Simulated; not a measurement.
# RbAu: compression at zero temperature

The task here is to estimate one member of a computed series from the others.

Computed with an electronic-structure code (DFT r2SCAN, scalar-relativistic, plane waves, PAW, unless a step's input says otherwise).

2 further runs of the same task are left out: 2 set aside as unsound or not needed.

## Starting point

The structure is cubic, space group Pm-3m (No. 221). The conventional cell has a = 4.098 Å, b = 4.098 Å, c = 4.098 Å, α = 90.00°, β = 90.00°, γ = 90.00°. Rb (site symmetry m-3m) has 8 Au at 3.55 Å as nearest neighbours. Au (site symmetry m-3m) has 8 Rb at 3.55 Å as nearest neighbours.

As a file:

```xyz
2
Lattice="4.0980 0.0000 0.0000 0.0000 4.0980 0.0000 0.0000 0.0000 4.0980" Properties=species:S:1:pos:R:3 pbc="T T T"
Rb    2.0490    2.0490    2.0490
Au    0.0000    0.0000    0.0000
```

This cell was relaxed beforehand with the same method: volume 34.41 Å³/atom, gap on the mesh 0.53 eV.

The first run:

input.yaml

```yaml
crystal:
  lattice:
    - [4.1112913636, 0.0, 0.0]
    - [0.0, 4.1112913636, 0.0]
    - [0.0, 0.0, 4.1112913636]
  atoms:
    - { symbol: Rb, position: [0.5, 0.5, 0.5] }
    - { symbol: Au, position: [0.0, 0.0, 0.0] }
basis:
  ecutwfc: 500
kpoints:
  mp_grid: { grid: [10, 10, 10] }
hamiltonian:
  xc: r2scan
scf:
  occupations: { method: gaussian, width: 0.02 }
output:
  forces: true
  stress: true
  eigenvalues: true
  write_density: true
  write_potential: true
  elf: true
  volumetric_format: npy
relax:
  adjacent_minimum: "off"
  f_tol: 0.008
  max_steps: 50
  cell: { stress_tol: 0.08, p_target: -1.0 }
```

Launch:

```sh
$ dft run input.yaml --threads 1 --pin off --max-ram 2560MiB --backend cpu --events-out ev --progress --plain --runs-dir out
```

Among the steps run: Relaxing at -1 GPa; The gap over the whole zone at -1 GPa; Target pressure 1 GPa; The gap over the whole zone at 1 GPa; 4 GPa; Seeking the band edges at 4 GPa; Target pressure 12 GPa; Target pressure 25 GPa; Target pressure 50 GPa; Relaxing at 90 GPa.

One table of the session follows, with a row left open; its other results are not shown here.

Lengths are those of the vectors of the cell that was run:

```
P (GPa)  V (Å³/atom)  a (Å)  b (Å)  c (Å)  ΔH (eV/atom)
     -1        36.85  4.193  4.193  4.193        -0.222
      0        34.41  4.098  4.098  4.098         0.000
      1            ?      ?      ?      ?             ?
      4        29.14  3.877  3.877  3.877         0.783
     12        24.76  3.672  3.672  3.672         2.113
     25        21.43  3.499  3.499  3.499         3.970
     50        18.30  3.320  3.320  3.320         7.039
     90        15.78  3.160  3.160  3.160        11.260
```

Q: Estimate the row for P (GPa) = 1 from the others.

Worked estimate for «V (Å³/atom)». A straight line through the neighbours (0, 34.41) and (4, 29.14) gives 34.41 + (29.14 − 34.41) × (1 − 0) / (4 − 0) = 33.09; a parabola fitted to 4 rows on both sides gives 33.11.

The run gave: V (Å³/atom): 32.51; a (Å): 4.021; b (Å): 4.021; c (Å): 4.021; ΔH (eV/atom): 0.209. In «V (Å³/atom)» the line misses by +0.58 and the parabola by +0.60.

ΔH is E + PV over the energy at zero pressure; a, b and c are the vectors of the computed cell.

Cost: 11 of the runs behind this (inputs of 2 atoms) needed 12 to 54 s of wall time each (median 35 s), on one thread of Arm Neoverse V1. Among them: r2SCAN cell relaxation, 19 s. The hosts were shared with other jobs. The program was a development build.
